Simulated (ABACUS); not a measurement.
A run of ABACUS 3.10.1:

INPUT

```
INPUT_PARAMETERS
suffix              HfH2
calculation         scf
basis_type          pw
pseudo_dir          ./
symmetry            1
dft_functional      pbe
ecutwfc             73
pseudo_rcut         10
nspin               1
nbands              11
ks_solver           dav
smearing_method     fd
smearing_sigma      0.00367493
scf_thr             1e-08
scf_nmax            100
mixing_type         broyden
mixing_beta         0.7
cal_force           1
cal_stress          1
kpar                4
```

Contents of STRU:

```
ATOMIC_SPECIES
Hf 178.4900 Hf.upf
H 1.0080 H.upf

LATTICE_CONSTANT
1.8897261246

LATTICE_VECTORS
-1.7390000000 1.7390000000 2.1805000000
1.7390000000 -1.7390000000 2.1805000000
1.7390000000 1.7390000000 -2.1805000000

ATOMIC_POSITIONS
Direct

Hf
0.0
1
0.0000000000 0.0000000000 0.0000000000 1 1 1

H
0.0
2
0.2500000000 0.7500000000 0.5000000000 1 1 1
0.7500000000 0.2500000000 0.5000000000 1 1 1
```

KPT

```
K_POINTS
0
Gamma
11 11 11 0 0 0
```

Potentials or basis: PseudoDojo NC SR 0.4.1 PBE standard, plane waves.

Run with:

```sh
$ OMP_NUM_THREADS=1 mpirun -np 4 abacus > log
```

Hardware: 4 MPI ranks on Intel(R) Xeon(R) Platinum 8375C CPU @ 2.90GHz (Ice Lake), with other jobs on the host.

Q: How long does it take, and how much memory?

A: It took 9.8 s on 4 MPI ranks on Intel(R) Xeon(R) Platinum 8375C CPU @ 2.90GHz (Ice Lake), with other jobs on the host, peak memory 0.32 GiB a rank. Counts: scf iterations 6, k points 126, bands 11, ranks 4.
